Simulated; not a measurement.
Write the native input for the program that does the following.

- Task: band structure
- Functional: PBEsol
- Potentials or basis: all-electron LAPW, scalar-relativistic
- Cutoff: 252 eV (chosen from the basis error)
- Basis error allowed: 0.001 eV/atom
- k mesh: 8 × 8 × 8
- Occupations: fermi-dirac, width 0.05 eV
- Spin: collinear spin, ferromagnetic start
- Starting moments: [0.0, 4.0] μB

The system is MnAu.

```
Au Mn
1.0
     3.20776    0.00000    0.00000
     0.00000    3.20776    0.00000
     0.00000    0.00000    3.20776
Au Mn
1 1
Direct
  0.00000 0.00000 0.00000
  0.50000 0.50000 0.50000
```

The cell comes from a database or a generator and needn't be the stable form of this composition.

One way to write it, as run:

input.yaml

```yaml
crystal:
  lattice:
    - [3.20775807, 0.0, 0.0]
    - [0.0, 3.20775807, 0.0]
    - [0.0, 0.0, 3.20775807]
  atoms:
    - { symbol: Au, position: [0.0, 0.0, 0.0] }
    - { symbol: Mn, position: [0.5, 0.5, 0.5], spin: 4.0 }
kpoints:
  mp_grid: { grid: [8, 8, 8] }
  band_path:
    path:
      - [0.0, 0.0, 0.0]
      - [0.0, 0.5, 0.0]
      - [0.5, 0.5, 0.0]
      - [0.0, 0.0, 0.0]
      - [0.5, 0.5, 0.5]
      - [0.0, 0.5, 0.0]
    npoints: 6
scf:
  occupations: { method: fermi_dirac, width: 0.05 }
hamiltonian:
  xc: pbesol
  pseudopotentials: { kind: all_electron, lapw: { basis_error: 0.001 } }
magnetization:
  spin_polarized: true
output:
  forces: true
  stress: true
  eigenvalues: true
```

Potentials or basis: all-electron LAPW, scalar-relativistic.

Run with:

```sh
$ dft run input.yaml --threads 2 --pin off --max-ram 6144MiB --backend cpu --events-out ev --progress --plain --runs-dir out
```

It gave:

```json
{
 "Pressure": "-6.0 GPa",
 "Band gap along the path": "none (metal or under the smearing width)",
 "Net moment": "4.06 μB per cell",
 "Absolute moment": "4.21 μB per cell",
 "Site moments": "Au +0.06; Mn +3.94 μB"
}
```

Caveat: spin-orbit coupling is left out, which moves the levels of the heavy elements.

Wall time 20 s on 2 threads of Arm Neoverse V1 (shared host), peak memory 0.48 GiB.
